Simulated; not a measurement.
Runs of the program on GdP. It takes space group Fm-3m (No. 225, cubic). Conventional cell: a = 5.740 Å, b = 5.740 Å, c = 5.740 Å, α = 90.00°, β = 90.00°, γ = 90.00°. Around Gd (site symmetry m-3m) lie 6 P at 2.87 Å. P (site symmetry m-3m) is surrounded by 6 Gd at 2.87 Å. The cell comes from a database or a generator and needn't be the stable form of this composition.

```csv
level,U,hubbard projectors,double counting,gap on the mesh (eV),pressure (GPa),moment (μB)
PBEsol+U,Gd f U = 6 eV,ortho-atomic (the default),fll (the default),none,-3.2,7.01
PBEsol+U,Gd f U = 3 eV,ortho-atomic (the default),fll (the default),none,-3.4,7.01
PBEsol,-,-,-,none,-3.6,6.98
PBEsol+U,Gd f U = 4 eV,ortho-atomic (the default),fll (the default),none,-3.3,7.01
PBEsol+U,Gd f U = 2 eV,ortho-atomic (the default),fll (the default),none,(a),(b)
PBEsol+U,Gd f U = 5 eV,ortho-atomic (the default),fll (the default),none,-3.3,7.01
PBEsol+U,Gd f U = 8 eV,ortho-atomic (the default),fll (the default),none,-3.0,7.02
```

Alike in all rows: task density of states; potentials or basis built-in PAW; spin collinear, ferromagnetic start; cell as given; k mesh 6 × 6 × 6; cutoff (eV) 420; smearing fermi-dirac 0.05 eV.

Fill in the values left out.

(a) -3.5; (b) 7.00.

Caveats: spin-orbit coupling is left out, which moves the levels of the heavy elements; a cell with one magnetic atom can't hold antiferromagnetic order, which such compounds often take; the PAW data sets come from PBE, with cores solved anew for the run's functional, which leaves a small shift of forces and pressure; the magnetic or orbital state may not be the lowest (some runs); without U or exact exchange the f levels are misplaced, which can shift volumes (some runs).

A k mesh can miss the band edges, and the runs leave out spin-orbit coupling on Gd.

A gap of «none» marks a metal or a gap under the smearing width.

Runs at the PBE level aren't shown here.

Time and hardware: 7 timed runs behind this (inputs of 2 atoms) needed 2.2 to 3.3 s of wall time each (median 2.7 s), on 2 threads of Arm Neoverse V2. Launch command: `dft run input.yaml --threads 2 --pin off --max-ram 5632MiB --backend cpu --events-out ev --progress --plain --runs-dir out`. The hosts were shared with other jobs. The program was a development build.
